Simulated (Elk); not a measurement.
Files that Elk wrote for Zr, in atomic units. The calculation used DFT, PBE, all-electron APW+lo, Dirac cores, scalar-relativistic bands in Elk 11.2.3 with local patches.

```
CELL_PARAMETERS angstrom
0.00000 2.26462 2.26462
2.26462 0.00000 2.26462
2.26462 2.26462 0.00000
ATOMIC_POSITIONS crystal
Zr 0.00000 0.00000 0.00000
```

Structure from Materials Project entry mp-8635 (possibly hypothetical), not relaxed further.

Sampling and basis: a Γ-centred 11×11×11 k mesh, Fermi–Dirac smearing of 0.0272 eV, R·Kmax = 8 on the mean sphere radius, lmax = 10, no spin polarisation; no run of a second program bears this one out, and levels, gaps and moments can depend on Elk's basis and start.

LINENGY.OUT

```
Species : 1 (Zr), atom : 1
 APW functions :
  l = 0, energy derivative = 0 :   0.1500000000    
  l = 1, energy derivative = 0 :   0.1500000000    
  l = 2, energy derivative = 0 :   0.1500000000    
  l = 3, energy derivative = 0 :   0.1500000000    
  l = 4, energy derivative = 0 :   0.1500000000    
  l = 5, energy derivative = 0 :   0.1500000000    
  l = 6, energy derivative = 0 :   0.1500000000    
  l = 7, energy derivative = 0 :   0.1500000000    
  l = 8, energy derivative = 0 :   0.1500000000    
  l = 9, energy derivative = 0 :   0.1500000000    
  l = 10, energy derivative = 0 :   0.1500000000    
 local-orbital functions :
  l.o. = 1, l = 0, energy derivative = 0 :   0.1500000000    
  l.o. = 1, l = 0, energy derivative = 1 :   0.1500000000    
  l.o. = 2, l = 1, energy derivative = 0 :   0.1500000000    
  l.o. = 2, l = 1, energy derivative = 1 :   0.1500000000    
  l.o. = 3, l = 2, energy derivative = 0 :   0.1500000000    
  l.o. = 3, l = 2, energy derivative = 1 :   0.1500000000    
  l.o. = 4, l = 0, energy derivative = 0 :   0.1500000000    
  l.o. = 4, l = 0, energy derivative = 0 :   -1.450337839    
  l.o. = 5, l = 1, energy derivative = 0 :   0.1500000000    
  l.o. = 5, l = 1, energy derivative = 0 :  -0.6356375503
```

EVALCORE.OUT

```
Species :    1 (Zr), atom :    1
 n =  1, l =  0, k =  1 :   -654.2264616    
 n =  2, l =  0, k =  1 :   -90.15838843    
 n =  2, l =  1, k =  1 :   -82.48243083    
 n =  2, l =  1, k =  2 :   -79.32711846    
 n =  3, l =  0, k =  1 :   -14.31442104    
 n =  3, l =  1, k =  1 :   -11.45713089    
 n =  3, l =  1, k =  2 :   -10.95479756    
 n =  3, l =  2, k =  2 :   -5.918875407    
 n =  3, l =  2, k =  3 :   -5.827108461
```

Q: The reference level, the Fermi level, lies at 0.33174 Ha. How far below it, in eV, is the 1s level of the first atom?

A: 17811.4 eV.

Time and hardware: the Elk run behind this took 22 s on one thread (processor not recorded).
